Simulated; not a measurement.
**HgF under several functionals and dispersion corrections (calculated)**

Starting cell:

```cif
data_structure
_symmetry_space_group_name_H-M 'I4/mmm'
_symmetry_Int_Tables_number 139
_cell_length_a 3.6469
_cell_length_b 3.6469
_cell_length_c 10.9785
_cell_angle_alpha 90.000
_cell_angle_beta 90.000
_cell_angle_gamma 90.000
_cell_volume 146.01
loop_
_atom_site_label
_atom_site_type_symbol
_atom_site_symmetry_multiplicity
_atom_site_Wyckoff_symbol
_atom_site_fract_x
_atom_site_fract_y
_atom_site_fract_z
_atom_site_occupancy
Hg1 Hg 4 e 0.00000 0.00000 0.11565 1
F1 F 4 e 0.00000 0.00000 0.31328 1
```

Plane waves and PAW, scalar-relativistic (no spin–orbit coupling), 10×10×10 k-mesh. No spin polarisation. In the setting of the table the starting cell (space group I4/mmm) has 6.065 × 6.065 × 6.065 Å, angles 145.0 / 145.0 / 50.3°. Each functional was followed to zero pressure with shape and atoms relaxed, then fitted over four more volumes within ±4 % of it.

Task: What cell, stiffness and gap does each give?

Result: 
```csv
functional,V0 (Å³/atom),cell,B0 (GPa),B′ from the pressures,gap on the mesh,cutoff (eV)
LDA,17.01,"5.991 × 5.991 × 5.991 Å, angles 145.6 / 145.6 / 49.4°",47,–,1.31 eV,420
PBEsol,18.40,"6.032 × 6.032 × 6.032 Å, angles 144.5 / 144.5 / 51.1°",31,–,1.68 eV,420
PBE + D3(BJ),19.24,"6.082 × 6.082 × 6.082 Å, angles 144.1 / 144.1 / 51.7°",28,–,1.74 eV,420
r2SCAN,18.48,"6.068 × 6.068 × 6.068 Å, angles 144.8 / 144.8 / 50.7°",36,6.9,1.86 eV,500
RPBE,25.46,"6.239 × 6.239 × 6.239 Å, angles 139.5 / 139.5 / 58.7°",5,–,2.91 eV,420
```

The volumes span 49.6 %, from LDA to RPBE. The stiffness doesn't follow the volume steadily: stiffest LDA (47 GPa at 17.01 Å³/atom), softest RPBE (5 GPa at 25.46 Å³/atom), yet r2SCAN is stiffer than PBEsol in a larger cell (36 against 31 GPa). B′ is left blank where a third-order fit to these five points leaves it in doubt.

Caveats: gaps at these levels are rough, and mostly too small.

Points behind the fit for r2SCAN:

| V (Å³/atom) | E − Emin (meV/atom) | P (GPa) |
| --- | --- | --- |
| 17.746 | 3.60 | 1.66 |
| 18.115 | 0.84 | 0.76 |
| 18.485 | 0.00 | 0.00 |
| 18.855 | 0.80 | -0.66 |
| 19.224 | 3.00 | -1.22 |

Timing: 30 of the runs behind this (inputs of 4 atoms) took 5.4 to 38 s of wall time each (median 13 s), on 4 threads of Arm Neoverse V2. For example: LDA fixed-volume relaxation (6 runs), 9.5 to 15 s each; PBEsol fixed-volume relaxation (6 runs), 12 to 13 s each; RPBE fixed-volume relaxation (6 runs), 10 to 20 s each; r2SCAN fixed-volume relaxation (6 runs), 31 to 38 s each. Launch command: `dft run input.yaml --threads 4 --pin off --max-ram 8192MiB --backend cpu --events-out ev --progress --plain --runs-dir out`. The times give a sense of scale, and aren't a controlled comparison. The hosts were shared, and the program was a development build.
